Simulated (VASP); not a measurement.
# LaH3 (Fm-3m) in VASP: further runs

One crystal, LaH3, is run at these levels: LDA; tasks: single point.

Everything below comes from runs of VASP 6.6.1. Logs are shortened: lines on timing, memory, paths and dates and some standing lists are left out, and cuts for length are marked.

**1. The crystal as given**

It takes space group Fm-3m (No. 225, cubic). The conventional cell has a = 5.573 Å, b = 5.573 Å, c = 5.573 Å, α = 90.00°, β = 90.00°, γ = 90.00°. Around La (site symmetry m-3m) lie 8 H at 2.41 Å. H (site symmetry -43m) has 4 La at 2.41 Å and 4 H at 2.41 Å as nearest neighbours. H (site symmetry m-3m) has 8 H at 2.41 Å as nearest neighbours.

The cell comes from a database or a generator and needn't be the stable form of this composition.

**2. Single point, LDA**

The input, INCAR:

```
PREC = Accurate
ENCUT = 400
EDIFF = 1E-6
ISMEAR = 0
SIGMA = 0.05
LREAL = F
LASPH = T
NELM = 100
ALGO = Normal
ISIF = 2
LWAVE = F
LCHARG = F
GGA = CA
NBANDS = 15
ADDGRID = F
```

The input, KPOINTS:

```
regular mesh
0
Gamma
  6 6 6
```

The input, POSCAR:

```
LaH3
1.0
    0.0000000000      2.7864794500      2.7864794500
    2.7864794500      0.0000000000      2.7864794500
    2.7864794500      2.7864794500      0.0000000000
La H
1 3
Direct
    0.0010720000     -0.0024160000     -0.0049440000
    0.2532360000      0.2274950000      0.2357170000
    0.7573300000      0.7385030000      0.7643790000
    0.4948670000      0.5128930000      0.4979460000
```

Potentials or basis: VASP PAW LDA potentials, release 64 (La, H).

Run with:

```bash
> cat potpaw_LDA.64/La/POTCAR potpaw_LDA.64/H/POTCAR > POTCAR
> mpirun -np 1 vasp_std > vasp.out
```

OUTCAR:

```text
PREC = Accurate
   ENCUT = 400
   EDIFF = 1E-6
   ISMEAR = 0
   LREAL = F
   LASPH = T
   NELM = 100
   ISIF = 2
   GGA = CA

 Found    112 irreducible k-points:

 Following reciprocal coordinates:
            Coordinates               Weight
  0.000000  0.000000  0.000000      1.000000
  0.166667  0.000000  0.000000      2.000000
  0.000000  0.166667  0.000000      2.000000
  0.000000  0.000000  0.166667      2.000000
  0.166667  0.166667  0.166667      2.000000
  0.333333  0.000000  0.000000      2.000000
   k-points           NKPTS =    112   k-points in BZ     NKDIM =    112   number of bands    NBANDS=     15
   number of dos      NEDOS =    301   number of ions     NIONS =      4
   total plane-waves  NPLWV =  21952
   dimension x,y,z NGX =    28 NGY =   28 NGZ =   28
   dimension x,y,z NGXF=    56 NGYF=   56 NGZF=   56
   ions per type =               1   3
   NGX,Y,Z   is equivalent  to a cutoff of  11.81, 11.81, 11.81 a.u.
   NGXF,Y,Z  is equivalent  to a cutoff of  23.62, 23.62, 23.62 a.u.
 SYSTEM =  unknown system
   PREC   = accura    normal or accurate (medium, high low for compatibility)
   ISTART =      0    job   : 0-new  1-cont  2-samecut
   ICHARG =      2    charge: 1-file 2-atom 10-const
   ISPIN  =      1    spin polarized calculation?
   LNONCOLLINEAR =      F non collinear calculations
   LSORBIT =      F    spin-orbit coupling
   LASPH  =      T    aspherical Exc in radial PAW
   ENCUT  =  400.0 eV  29.40 Ry    5.42 a.u.   6.43  6.43  6.43*2*pi/ulx,y,z
   NELM   =    100;   NELMIN=  2; NELMDL= -5     # of ELM steps
   EDIFF  = 0.1E-05   stopping-criterion for ELM
   LREAL  =      F    real-space projection
   EDIFFG = 0.1E-04   stopping-criterion for IOM
   NSW    =      0    number of steps for IOM
   IBRION =     -1    ionic relax: 0-MD 1-quasi-New 2-CG
   NFREE  =      0    steps in history (QN), initial steepest desc. (CG)
   ISIF   =      2    stress and relaxation
   ISYM   =      2    0-nonsym 1-usesym 2-fastsym
   POTIM  = 0.5000    time-step for ionic-motion
   TEBEG  =    0.0;   TEEND  =   0.0 temperature during run
   PSTRESS=    0.0 pullay stress
   NELECT =      14.0000    total number of electrons
   NUPDOWN=      -1.0000    fix difference up-down
   EMIN   =  10.00;   EMAX   =-10.00  energy-range for DOS
   EFERMI =   0.00;   METHOD = LEGACY
   ISMEAR =     0;   SIGMA  =   0.05  broadening in eV -4-tet -1-fermi 0-gaus
   EFERMI_NEDOS =   21; number of points for ismear=-14 and -15
   IALGO  =     38    algorithm
   IMIX   =      4    mixing-type and parameters
     AMIX     =   0.40;   BMIX     =  1.00
     AMIX_MAG =   1.60;   BMIX_MAG =  1.00
  volume/ion in A,a.u.               =      10.82        73.00
  Fermi-wavevector in a.u.,A,eV,Ry     =   1.123876  2.123817 17.185477  1.263097
  Thomas-Fermi vector in A             =   2.260545
   LORBIT       =      0    0 simple, 1 ext, 2 COOP (PROOUT), +10 PAW based schemes
   GGA     = CA    functional components
   LHFCALC =     F    Hartree Fock is set to
   AEXX    =    0.0000 exact exchange contribution
   IVDW    =     0    specifies the selected vdW correction
   LEPSILON=     F    determine dielectric tensor
   LRPA    =     F    only Hartree local field effects (RPA)
 non-spin polarized calculation
 Gauss-broadening in eV      SIGMA  =   0.05
  energy-cutoff  :      400.00
  volume of cell :       43.27
 maximum number of plane-waves:       797
 NGX is ok and might be reduce to    28
   NGX = 13   NGY = 13   NGZ = 13

 number of electron      14.0000000 magnetization

 Free energy of the ion-electron system (eV)
  ---------------------------------------------------
  ext. energy  EPLUGINS =         0.00000000
  ---------------------------------------------------
  free energy    TOTEN  =       -18.54578188 eV

  energy without entropy =      -18.54531430  energy(sigma->0) =      -18.54554809

 E-fermi :   7.6022     XC(G=0): -10.2945

 val. band max:        7.0243597289   @ k =   0.1667   0.1667   0.1667
 cond. band min:       7.6260255728   @ k =   0.0000   0.0000   0.0000
 fundamental gap:      0.6016658439
 Fermi energy:         7.6021700600

 k-point     1 :       0.0000    0.0000    0.0000
  band No.  band energies     occupation
      1     -25.6560      2.00000
      2      -8.9367      2.00000
      3      -8.9355      2.00000
      4      -8.9345      2.00000
      5      -0.4592      2.00000
      6       4.6605      2.00000
      7       7.6260      0.49984
      8       7.8296      0.00000
      9       7.8408      0.00000
     10       8.3424      0.00000
     11       8.6769      0.00000
     12       8.6803      0.00000
     13       8.6863      0.00000
     14       9.2507      0.00000
     15       9.2592      0.00000

 k-point     2 :       0.1667    0.0000    0.0000
  band No.  band energies     occupation
      1     -25.6240      2.00000
      2      -9.2717      2.00000
      3      -8.9694      2.00000
      4      -8.9683      2.00000
      5       0.1904      2.00000
      6       3.9055      2.00000
      7       6.8772      2.00000
      8       7.9613      0.00000
      9       7.9743      0.00000
     10       8.6452      0.00000
     11       8.6474      0.00000
     12       8.7223      0.00000
     13       9.2485      0.00000
     14       9.2558      0.00000
     15       9.2627      0.00000

 k-point     3 :       0.0000    0.1667    0.0000
  band No.  band energies     occupation
      1     -25.6241      2.00000
      2      -9.2704      2.00000
      3      -8.9694      2.00000
      4      -8.9678      2.00000
      5       0.1839      2.00000
      6       3.9144      2.00000
      7       6.8590      2.00000
      8       7.9636      0.00000
      9       7.9676      0.00000
     10       8.6475      0.00000
     11       8.6507      0.00000
     12       8.7283      0.00000
     13       9.2466      0.00000
     14       9.2553      0.00000
     15       9.2631      0.00000

 k-point     4 :       0.0000    0.0000    0.1667
  band No.  band energies     occupation
      1     -25.6243      2.00000
      2      -9.2676      2.00000
      3      -8.9682      2.00000
      4      -8.9676      2.00000
      5       0.1700      2.00000
      6       3.9362      2.00000
      7       6.8142      2.00000
      8       7.9520      0.00000
      9       7.9588      0.00000
     10       8.6494      0.00000
     11       8.6523      0.00000
     12       8.7558      0.00000
     13       9.2451      0.00000
     14       9.2513      0.00000
     15       9.2655      0.00000

 k-point     5 :       0.1667    0.1667    0.1667
  band No.  band energies     occupation
      1     -25.6235      2.00000
      2      -9.2823      2.00000
      3      -8.9696      2.00000
      4      -8.9688      2.00000
      5       0.2311      2.00000
      6       3.8437      2.00000
      7       7.0244      2.00000
      8       7.9828      0.00000
      9       7.9899      0.00000
     10       8.6188      0.00000
     11       8.6424      0.00000
     12       8.6518      0.00000
     13       9.2540      0.00000
     14       9.2642      0.00000
     15       9.2678      0.00000

 k-point     6 :       0.3333    0.0000    0.0000
  band No.  band energies     occupation
      1     -25.5588      2.00000
      2      -9.8613      2.00000
      3      -9.0344      2.00000
      4      -9.0329      2.00000
      5       1.2921      2.00000
      6       3.3842      2.00000
      7       5.7806      2.00000
      8       7.8141      0.00000
      9       7.8500      0.00000
     10       8.7060      0.00000
     11       8.7107      0.00000
     12       9.1071      0.00000
     13       9.1817      0.00000
     14       9.1829      0.00000
     15       9.2693      0.00000

 [... further k-points ...]

------------------------ aborting loop because EDIFF is reached ----------------------------------------

  FORCE on cell =-STRESS in cart. coord.  units (eV):
  Direction    XX          YY          ZZ          XY          YZ          ZX
  --------------------------------------------------------------------------------------
  -------------------------------------------------------------------------------------
  Total       -1.3478165     -1.3442129     -1.3444573      0.1137756      0.1766374      0.1725887
  in kB      -49.9049727    -49.7715454    -49.7805945      4.2127173      6.5402710      6.3903596
  external PRESSURE =     -49.8190375 kB  Pullay stress =       0.0000000 kB

 VOLUME and BASIS-vectors are now :
 -----------------------------------------------------------------------------
  energy-cutoff  :      400.00
  volume of cell :       43.27
      direct lattice vectors                 reciprocal lattice vectors
     0.000000000  2.786479450  2.786479450    -0.179437892  0.179437892  0.179437892
     2.786479450  0.000000000  2.786479450     0.179437892 -0.179437892  0.179437892
     2.786479450  2.786479450  0.000000000     0.179437892  0.179437892 -0.179437892

 POSITION                                       TOTAL-FORCE (eV/Angst)
 -----------------------------------------------------------------------------------
      5.55245      2.77569      2.78273        -0.152700      0.075098     -0.132575
      1.29073      1.36246      1.33955         0.279627      0.086281      0.173223
      4.18775      4.24021      4.16811        -0.057560     -0.209603      0.014408
      2.81668      2.76645      2.80810        -0.069367      0.048225     -0.055056
 -----------------------------------------------------------------------------------
    total drift:                                0.000051      0.000014     -0.000030

  FREE ENERGIE OF THE ION-ELECTRON SYSTEM (eV)
  ---------------------------------------------------
  free  energy   TOTEN  =       -18.5457818785 eV

  energy  without entropy=      -18.5453142970  energy(sigma->0) =      -18.54554809
```

It took 39 s on 1 thread of Intel Xeon Platinum 8488C (Sapphire Rapids), shared host; peak memory 0.18 GiB.

The run converged, but some of its settings lie outside the range that counts as converged, so its numbers aren't taken as properties of the crystal.

Results:

* Free energy: -18.5458 eV
* Pressure: -5.0 GPa
* Largest force: 0.340 eV/Å
* Band gap on the k mesh: none (metal or under the smearing width)

**3. Single point, LDA**

INCAR, as its differences from that of step 2:

```diff
@@ -1,3 +1,3 @@
 PREC = Accurate
-ENCUT = 400
+ENCUT = 900
 EDIFF = 1E-6
```

The input, KPOINTS:

```
regular mesh
0
Gamma
  4 4 4
```

The input, POSCAR:

```
LaH3
1.0
    0.0000000000      2.7864794500      2.7864794500
    2.7864794500      0.0000000000      2.7864794500
    2.7864794500      2.7864794500      0.0000000000
La H
1 3
Direct
    0.0000000000      0.0000000000      0.0000000000
    0.2500000000      0.2500000000      0.2500000000
    0.7500000000      0.7500000000      0.7500000000
    0.5000000000      0.5000000000      0.5000000000
```

Potentials or basis: VASP PAW LDA potentials, release 64 (La, H).

Run with:

```bash
> cat potpaw_LDA.64/La/POTCAR potpaw_LDA.64/H/POTCAR > POTCAR
> mpirun -np 1 vasp_std > vasp.out
```

Run time: 14 s. Hardware: 1 thread of Intel Xeon Platinum 8488C (Sapphire Rapids), shared host; peak memory 0.21 GiB.

These settings aren't checked as converged: the numbers below hold their error.

Results:

```yaml
Free_energy: -18.5393 eV
Pressure: -3.8 GPa
Band_gap_on_the_k_mesh: none (metal or under the smearing width)
```

Caveat: the k mesh is coarse (spacing up to 0.49 Å⁻¹), so the values aren't converged.

**4. Single point, LDA**

INCAR is that of step 3.

KPOINTS is that of step 3.

The input, POSCAR:

```
LaH3
1.0
    0.0000000000      2.7864794500      2.7864794500
    2.7864794500      0.0000000000      2.7864794500
    2.7864794500      2.7864794500      0.0000000000
La H
1 3
Direct
    0.0010720000     -0.0024160000     -0.0049440000
    0.2532360000      0.2274950000      0.2357170000
    0.7573300000      0.7385030000      0.7643790000
    0.4948670000      0.5128930000      0.4979460000
```

Run with:

```bash
> cat potpaw_LDA.64/La/POTCAR potpaw_LDA.64/H/POTCAR > POTCAR
> mpirun -np 1 vasp_std > vasp.out
```

Wall time 42 s (1 thread of Intel Xeon Platinum 8488C (Sapphire Rapids), shared host); peak memory 0.25 GiB.

The run converged, but some of its settings lie outside the range that counts as converged, so its numbers aren't taken as properties of the crystal.

What came out:

```yaml
Free_energy: -18.5113 eV
Pressure: -3.6 GPa
Largest_force: 0.338 eV/Å
Band_gap_on_the_k_mesh: none (metal or under the smearing width)
```

Caveat: the k mesh is coarse (spacing up to 0.49 Å⁻¹), so the values aren't converged.

**5. The reference run**

An earlier run on the cell as given: functional PBE; potentials or basis VASP PAW PBE potentials, release 64 (La, H); cutoff 520 eV; k mesh 8 × 8 × 8; occupations fermi-dirac, width 0.05 eV; no spin polarisation.

* Pressure: -0.4 GPa
* Band gap on the k mesh: none (metal or under the smearing width)
